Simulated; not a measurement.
**ZrCl2: an axial (c/a) deformation path**

This session takes ZrCl2 and sets out to follow an axial (c/a) deformation at fixed volume.

Computed with an electronic-structure code (DFT PBEsol, scalar-relativistic, plane waves, PAW, unless a step's input says otherwise).

1 further run of the same task is left out (set aside as unsound or not needed).

## 1. The system as given

It takes space group R3m (No. 160, trigonal). Conventional cell: a = 3.382 Å, b = 3.382 Å, c = 19.380 Å, α = 90.00°, β = 90.00°, γ = 120.00°. Around Zr (site symmetry 3m) lie 6 Cl at 2.58 to 2.59 Å. Cl (site symmetry 3m) has 3 Zr at 2.59 Å as nearest neighbours. Cl (site symmetry 3m) is surrounded by 3 Zr at 2.58 Å.

As a file:

```cif
data_structure
_symmetry_space_group_name_H-M 'R3m:H'
_symmetry_Int_Tables_number 160
_cell_length_a 3.3820
_cell_length_b 3.3820
_cell_length_c 19.3800
_cell_angle_alpha 90.000
_cell_angle_beta 90.000
_cell_angle_gamma 120.000
_cell_volume 191.97
loop_
_atom_site_label
_atom_site_type_symbol
_atom_site_symmetry_multiplicity
_atom_site_Wyckoff_symbol
_atom_site_fract_x
_atom_site_fract_y
_atom_site_fract_z
_atom_site_occupancy
Zr1 Zr 3 a 0.00000 0.00000 0.00000 1
Cl1 Cl 3 a 0.33333 0.66667 0.08767 1
Cl2 Cl 3 a 0.00000 0.00000 0.24600 1
```

The cell is taken as given, not relaxed at this level.

## 2. Zero of the scan

File input.yaml:

```yaml
crystal:
  lattice:
    - [1.6910004513, 0.9762995657, 6.46]
    - [-1.6910004513, 0.9762995657, 6.46]
    - [0.0, -1.9525991315, 6.46]
  atoms:
    - { symbol: Zr, position: [0.0, 0.0, 0.0] }
    - { symbol: Cl, position: [0.579, 0.579, 0.579] }
    - { symbol: Cl, position: [0.754, 0.754, 0.754] }
basis:
  ecutwfc: 420
kpoints:
  mp_grid: { grid: [12, 12, 12] }
hamiltonian:
  xc: pbesol
scf:
  occupations: { method: gaussian, width: 0.05 }
output:
  forces: true
  stress: true
  eigenvalues: true
```

## 3. The scan: an axial (c/a) deformation path

At fixed volume and fractional coordinates, lengths along (0.000, 0.000, 1.000) are scaled against those across it; ρ is that ratio over its starting value.

## 4. ρ = 0.850

Edit input.yaml of step 2 so:

```diff
@@ -2,5 +2,5 @@
   lattice:
-    - [1.6910004513, 0.9762995657, 6.46]
-    - [-1.6910004513, 0.9762995657, 6.46]
-    - [0.0, -1.9525991315, 6.46]
+    - [1.785133698, 1.0306474211, 5.7966685512]
+    - [-1.785133698, 1.0306474211, 5.7966685512]
+    - [0.0, -2.0612948422, 5.7966685511]
   atoms:
```

## 5. ρ = 1.200

Edit input.yaml of step 4 so:

```diff
@@ -2,5 +2,5 @@
   lattice:
-    - [1.785133698, 1.0306474211, 5.7966685512]
-    - [-1.785133698, 1.0306474211, 5.7966685512]
-    - [0.0, -2.0612948422, 5.7966685511]
+    - [1.5912923495, 0.9187330663, 7.2949112959]
+    - [-1.5912923495, 0.9187330663, 7.2949112959]
+    - [0.0, -1.8374661327, 7.2949112959]
   atoms:
```

## 6. ρ = 0.920

Edit input.yaml of step 5 so:

```diff
@@ -2,5 +2,5 @@
   lattice:
-    - [1.5912923495, 0.9187330663, 7.2949112959]
-    - [-1.5912923495, 0.9187330663, 7.2949112959]
-    - [0.0, -1.8374661327, 7.2949112959]
+    - [1.7386591391, 1.003815322, 6.1107015008]
+    - [-1.7386591391, 1.003815322, 6.1107015008]
+    - [0.0, -2.007630644, 6.1107015008]
   atoms:
```

## 7. Point ρ = 1.100

Edit input.yaml of step 6 so:

```diff
@@ -2,5 +2,5 @@
   lattice:
-    - [1.7386591391, 1.003815322, 6.1107015008]
-    - [-1.7386591391, 1.003815322, 6.1107015008]
-    - [0.0, -2.007630644, 6.1107015008]
+    - [1.6381216939, 0.9457700009, 6.8837904495]
+    - [-1.6381216939, 0.9457700009, 6.8837904495]
+    - [0.0, -1.8915400019, 6.8837904495]
   atoms:
```

(Steps that only read results are left out.)

Q: Predict the outcome of this session. Wanted: highest point.

**Answer**, as computed:

| quantity | value |
| --- | --- |
| highest point | 122.0 meV/atom at ρ = 1.200 |

**Reading.** No sampled point lies below the undisturbed cell. No further minimum shows among the sampled points. The gap on the mesh stays between 0.14 and 1.07 eV.

Timing: 5 of the runs behind this (PBEsol single point; inputs of 3 atoms) took 17 to 20 s of wall time each (median 18 s), on one thread (processor not recorded). The program was a development build.
